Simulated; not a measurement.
## MgF2: ab initio molecular dynamics

These are results of an electronic-structure code, DFT PBEsol, scalar-relativistic, plane waves, PAW, not measurements. Settings: plane waves to 420 eV, k-mesh 2×2×2 (shifted by 0.5, 0.5, 0.5 steps), Fermi–Dirac smearing 0.1 eV. The mesh is coarse. No spin polarisation.

18 atoms, starting at 1.04 times the perfect crystal's volume (space group P4_2/mnm, the cell as given, not relaxed at this level); Langevin thermostat at 1200 K (friction 0.02 fs⁻¹), fixed cell; 118 steps of 2 fs. The run is short and not equilibrated.

First frame:

```
Mg F
1.0
     0.00000   -4.68211    3.05559
    -4.68211    0.00000    3.05559
    -4.68211   -4.68211   -3.05559
Mg F
6 12
Direct
  0.33333 0.33333 0.66667
  0.66667 0.66667 0.33333
  0.00000 0.00000 0.00000
  0.33333 0.33333 0.16667
  0.66667 0.66667 0.83333
  0.00000 0.00000 0.50000
  0.23240 0.23240 0.46480
  0.56573 0.56573 0.13147
  0.89907 0.89907 0.79813
  0.03053 0.63613 0.16667
  0.36387 0.96947 0.83333
  0.69720 0.30280 0.50000
  0.10093 0.10093 0.20187
  0.43427 0.43427 0.86853
  0.76760 0.76760 0.53520
  0.63613 0.03053 0.16667
  0.96947 0.36387 0.83333
  0.30280 0.69720 0.50000
```

```
Mean temperature over the second half                                                                                                                                                                                                                    : 1167 K
Mean pressure over the second half (kinetic part included)                                                                                                                                                                                               : 4.3 GPa
Mean potential energy above the perfect crystal (as given, at volume ratio 1; besides heat the difference comes from the volume, 4 % larger, and the crystal's own pressure of 2.5 GPa; its own run had another smearing, without effect beside its gap) : 161 meV/atom
Mean-square drift of F from first to last step (mean shift of all atoms removed)                                                                                                                                                                         : 0.14 Å²
Mean-square drift of Mg from first to last step (mean shift of all atoms removed)                                                                                                                                                                        : 0.03 Å²
```

Pair distribution functions g(r), second half of the run, up to half the cell's height:

| r (Å) | F-F | F-Mg |
| --- | --- | --- |
| 1.65 | 0.0 | 0.0 |
| 1.75 | 0.0 | 1.0 |
| 1.85 | 0.0 | 4.5 |
| 1.95 | 0.0 | 4.8 |
| 2.05 | 0.0 | 4.6 |
| 2.15 | 0.0 | 2.9 |
| 2.25 | 0.0 | 1.4 |
| 2.35 | 0.3 | 0.3 |
| 2.45 | 0.7 | 0.2 |

Along the run (potential energy from its first value; pressure with the kinetic part):

```
t (fs) T (K)  ΔE_pot (meV/atom) P (GPa)
   0.0   1133                0.0     -0.1
   8.0    819               35.0      0.3
  16.0    293               87.1      1.1
  24.0    561               95.5      1.6
  32.0    921               90.7      2.4
  40.0    829              120.1      3.6
  48.0    831              124.5      3.9
  56.0   1130              103.5      3.4
  64.0    953              131.5      2.9
  72.0   1143              167.9      3.6
  80.0    860              179.0      3.9
  88.0   1162              158.3      4.2
  96.0   1303              139.0      3.7
 104.0   1363              144.3      3.7
 112.0    993              171.8      4.7
 120.0    986              165.1      4.6
 128.0   1122              137.9      3.3
 136.0    974              137.9      2.7
 144.0    932              138.4      2.7
 152.0   1060              144.4      3.6
 160.0   1361              152.7      4.8
 168.0   1166              153.2      4.6
 176.0   1095              143.6      4.3
 184.0   1403              109.1      3.5
 192.0   1444              111.5      3.9
 200.0   1515              152.7      4.9
 208.0   1394              203.0      5.3
 216.0    962              226.8      4.8
 224.0    897              238.7      5.4
 232.0   1126              215.0      5.8
```

Wall-clock times with 18 atoms in the input: PBEsol single point, 0.98 s; PBEsol dynamics run, 96 s. They ran on 4 threads (processor not recorded). Launch command: `dft run input.yaml --threads 4 --pin off --max-ram 5120MiB --backend cpu --events-out ev --progress --plain --runs-dir out`. The times give a sense of scale, and aren't a controlled comparison. The program was a development build.
